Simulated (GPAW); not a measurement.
Here is a GPAW 26.7.0 calculation.

Contents of run.py:

```python
from ase import Atoms
from ase.dft.bandgap import bandgap
from ase.io import write
from ase.units import GPa
from gpaw import GPAW, PW, setup_paths

setup_paths.insert(0, '.')

atoms = Atoms(['Au', 'Ag', 'Ag', 'Ag'],
              cell=[[4.1110932, 0.0, 0.0],
                    [0.0, 4.1110932, 0.0],
                    [0.0, 0.0, 4.1110932]],
              scaled_positions=[[0.0, 0.0, 0.0],
                                [0.5, 0.5, 0.0],
                                [0.0, 0.5, 0.5],
                                [0.5, 0.0, 0.5]],
              pbc=True)

calc = GPAW(mode=PW(600),
            xc='PBEsol',
            kpts={'size': (7, 7, 7), 'gamma': True},
            occupations={'name': 'fermi-dirac', 'width': 0.05},
            nbands=53,
            convergence={'density': 1e-05, 'energy': 1e-05},
            maxiter=150,
            txt='gpaw.txt')
atoms.calc = calc
energy = atoms.get_potential_energy()
forces = atoms.get_forces()
stress = atoms.get_stress()
calc.write('gs.gpw')
write('result.traj', atoms)
print(f'Energy: {energy:.6f} eV')
print('Forces (eV/A):')
print(forces.round(4))
print('Stress (GPa):', (stress / GPa).round(3))
print('Fermi level:', round(calc.get_fermi_level(), 4), 'eV')
print(f'Gap: {bandgap(calc)[0]:.4f} eV, direct: {bandgap(calc, direct=True)[0]:.4f} eV')

path = atoms.cell.bandpath('GXMGRX,MR', npoints=100, eps=1e-4)
bs_calc = calc.fixed_density(kpts=path, symmetry='off', nbands=73,
                             convergence={'bands': 'CBM+6.0', 'eigenstates': 1e-6}, txt='bands.txt')
bs = bs_calc.band_structure()
bs.write('bs.json')
print(f'Gap on the path: {bandgap(bs_calc)[0]:.4f} eV')
```

Potentials or basis: PAW data sets generated in the run's folder for this functional, pw.

The run is started by

```bash
$ gpaw-setup -f PBEsol Ag Au
$ OMP_NUM_THREADS=1 python run.py
```

Question: What does it give for the band gap along the path?

Answer: None (metal or under the smearing width).

Question: What does it give for the pressure?

Answer: -4.2 GPa.

Levels at the corners of the path, in eV from the Fermi level:
```tsv
point	band 29	band 30	band 31	band 32	band 33	band 34
Γ	-2.02	-2.02	1.55	1.55	1.55	5.47
X	-2.80	-2.53	-2.02	5.86	5.86	5.98
M	-3.23	-0.76	-0.47	-0.47	0.16	8.80
Γ	-2.02	-2.02	1.55	1.55	1.55	5.47
R	-2.34	-0.44	-0.44	-0.44	-0.36	2.10
X	-2.80	-2.53	-2.02	5.86	5.86	5.98
M	-3.23	-0.76	-0.47	-0.47	0.16	8.80
R	-2.34	-0.44	-0.44	-0.44	-0.36	2.10
```

Caveat: with these Cu and Au data sets, volumes or pressures lay over 1.5 % or 2 GPa off other programs in two to four cells of ten; spin-orbit coupling is left out, which moves the levels of the heavy elements.

The PBEsol band structure behind this (4 atoms in its input) took 3.2 min of wall time on one thread of Intel Xeon Platinum 8259CL (Skylake/Cascade Lake). The host was shared, so the time is rough.
